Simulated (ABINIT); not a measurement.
# SnSe2 (P-3m1) in ABINIT: notebook, part 2 of 2

ABINIT 10.8.3 (patched build).

### 5 Single point, PBEsol (cell relaxed)

File run.abi:

```
# Pseudopotentials
pp_dirpath "./"
pseudos "Sn.GGA_PBE-JTH_sp.xml, Se.GGA_PBE-JTH.xml"

# Structure
acell 3*1.0
rprim
     7.2316377220     0.0000000000     0.0000000000
    -3.6158188610     6.2627819787     0.0000000000
     0.0000000000     0.0000000000    11.5586151179
ntypat 2
znucl 50 34
natom 3
typat 1 2 2
xred
     0.0000000000     0.0000000000     0.0000000000
     0.6666666700     0.3333333300     0.7406484900
     0.3333333300     0.6666666700     0.2593515100
chkprim 0
chksymtnons 0
tolsym 1.0e-6

# Plane-wave basis
ecut 408.170794 eV
pawecutdg 30.0

# k points
kptopt 1
ngkpt 6 6 4
nshiftk 1
shiftk 0.0 0.0 0.0

# Exchange and correlation
ixc -116133

# Bands and occupations
nband 12
occopt 3
tsmear 0.05 eV

# SCF cycle
nstep 100
tolvrs 1.0e-9

# Output
iomode 3
prtwf 0
prteig 0
prtebands 0
enunit 2
prtden 1
prtvha 1
prtvclmb 1
prtpot 1
```

Potentials or basis: JTH PAW PBE v2.0 sp.

The run is started by

```bash
> abinit run.abi > log 2>&1
```

run.abo:

```text
.Version 10.8.3 of ABINIT
 Symmetries : space group P-3 m 1 (#164); Bravais hP (primitive hexag.)
================================================================================
 Values of the parameters that define the memory need of the present run
     intxc =       0    ionmov =       0      iscf =      17    lmnmax =      13
     lnmax =       5     mgfft =      45  mpssoang =       3    mqgrid =    3001
     natom =       3  nloc_mem =       2    nspden =       1   nspinor =       1
    nsppol =       1      nsym =      12    n1xccc =       1    ntypat =       2
    occopt =       3   xclevel =       2
       mpw =        1466          nfft =       32805          nkpt =          24
 PAW method is used; the additional fine FFT grid is defined by:
   mgfftf=        60    nfftf =     77760
================================================================================
================================================================================

--------------------------------------------------------------------------------
------------- Echo of variables that govern the present computation ------------
--------------------------------------------------------------------------------
 -outvars: echo values of preprocessed input variables --------
            acell      1.0000000000E+00  1.0000000000E+00  1.0000000000E+00 Bohr
              amu      1.18710000E+02  7.89600000E+01
          chkprim           0
      chksymtnons           0
             ecut      1.50000000E+01 Hartree
           enunit           2
              ixc     -116133
         kptrlatt        6    0    0      0    6    0      0    0    4
[... 232 lines left out ...]
...

--- !EnergyTermsWithPAWCore
iteration_state     : {dtset: 1, }
comment             : 'Components of total free energy, including PAW core contributions'
Total energy        : -1.10315469053104E+04
Total energy DC     : -1.10315469068611E+04
Total energy (eV)   : -3.00183683731056E+05
Total energy DC (eV): -3.00183683773253E+05
...

 Cartesian components of stress tensor (hartree/bohr^3)
  sigma(1 1)=  1.72634479E-07  sigma(3 2)=  0.00000000E+00
  sigma(2 2)=  1.72633666E-07  sigma(3 1)=  0.00000000E+00
  sigma(3 3)=  1.54350500E-07  sigma(2 1)=  0.00000000E+00

-Cartesian components of stress tensor (GPa)         [Pressure= -4.8998E-03 GPa]
- sigma(1 1)=  5.07908173E-03  sigma(3 2)=  0.00000000E+00
- sigma(2 2)=  5.07905781E-03  sigma(3 1)=  0.00000000E+00
- sigma(3 3)=  4.54114850E-03  sigma(2 1)=  0.00000000E+00

== END DATASET(S) ==============================================================
================================================================================

 -outvars: echo values of variables after computation  --------
            acell      1.0000000000E+00  1.0000000000E+00  1.0000000000E+00 Bohr
           etotal     -2.2815659455E+01
            fcart     -1.9858260432E-28 -3.4395516016E-28 -0.0000000000E+00
                       9.9291302161E-28  1.7197758008E-27  1.2719840333E-06
                      -7.9433041729E-28 -1.3758206406E-27 -1.2719840333E-06
            rprim      7.2316377220E+00  0.0000000000E+00  0.0000000000E+00
                      -3.6158188610E+00  6.2627819787E+00  0.0000000000E+00
                       0.0000000000E+00  0.0000000000E+00  1.1558615118E+01
           strten      1.7263447894E-07  1.7263366595E-07  1.5435050013E-07
                       0.0000000000E+00  0.0000000000E+00  0.0000000000E+00
           xangst      0.0000000000E+00  0.0000000000E+00  0.0000000000E+00
                       1.9134089387E+00  1.1047071659E+00  4.5302177475E+00
                       2.4252549709E-16  2.2094143318E+00  1.5863379583E+00
             xred      0.0000000000E+00  0.0000000000E+00  0.0000000000E+00
                       6.6666666667E-01  3.3333333333E-01  7.4064849000E-01
                       3.3333333333E-01  6.6666666667E-01  2.5935151000E-01
 Calculation completed.
```

Hardware: 1 thread of Intel Xeon at 2.70GHz, shared host.

What came out:

- Free energy: -620.8457 eV
- Band gap on the k mesh: 0.66 eV, indirect (least direct gap 0.88 eV)
- Valence electrons inside the program's atomic spheres: Sn 2.45; Se 3.91

Caveat: the cutoff is too short for stress, so the log's stress isn't used; the PAW data sets were made with another functional, which shifts forces and pressure a little; spin-orbit coupling is left out, which moves the levels of the heavy elements; this set keeps more shells in the core, which shifts pressures and gaps; this functional lacks dispersion, which binds the layers, so the pressure and a relaxed spacing across them are unreliable.

### 6 Summary

| task | level | potentials or basis | cell | cutoff (eV) | cell freedom (optcell) | optimiser (ionmov) | cutoff smearing ecutsm (Ha) | force stop (Ha/bohr) | fine-grid cutoff | gap on the mesh (eV) | pressure (GPa) | largest force (eV/Å) |
| --- | --- | --- | --- | --- | --- | --- | --- | --- | --- | --- | --- | --- |
| single point | LDA | PseudoDojo NC SR LDA v0.4.1 standard | as given | 1061 | - | - | - | - | - | 0.66 | 0.6 | 0.49 |
| single point | PBEsol | PseudoDojo NC SR PBEsol v0.4.1 standard | as given | 1061 | - | - | - | - | - | 0.72 | 2.4 | 0.62 |
| relaxation of cell and atoms | PBEsol | JTH PAW PBE v2.0 sp | relaxed | 408 | 2 | 2 | 0.5 | 2e-05 | 816.342 eV | 0.66 | - | - |
| single point | PBEsol | JTH PAW PBE v2.0 sp | cell relaxed | 408 | - | - | - | - | 816.342 eV | 0.66 | - | - |

Alike in all rows: no spin polarisation; k mesh 6 × 6 × 4; smearing fermi-dirac 0.05 eV.

Caveats: spin-orbit coupling is left out, which moves the levels of the heavy elements; this functional lacks dispersion, which binds the layers, so the pressure and a relaxed spacing across them are unreliable (some runs); the PAW data sets were made with another functional, which shifts forces and pressure a little (some runs); this set keeps more shells in the core, which shifts pressures and gaps (some runs).

Total energies depend on the potentials used, so only differences within one code and one set of settings carry meaning.
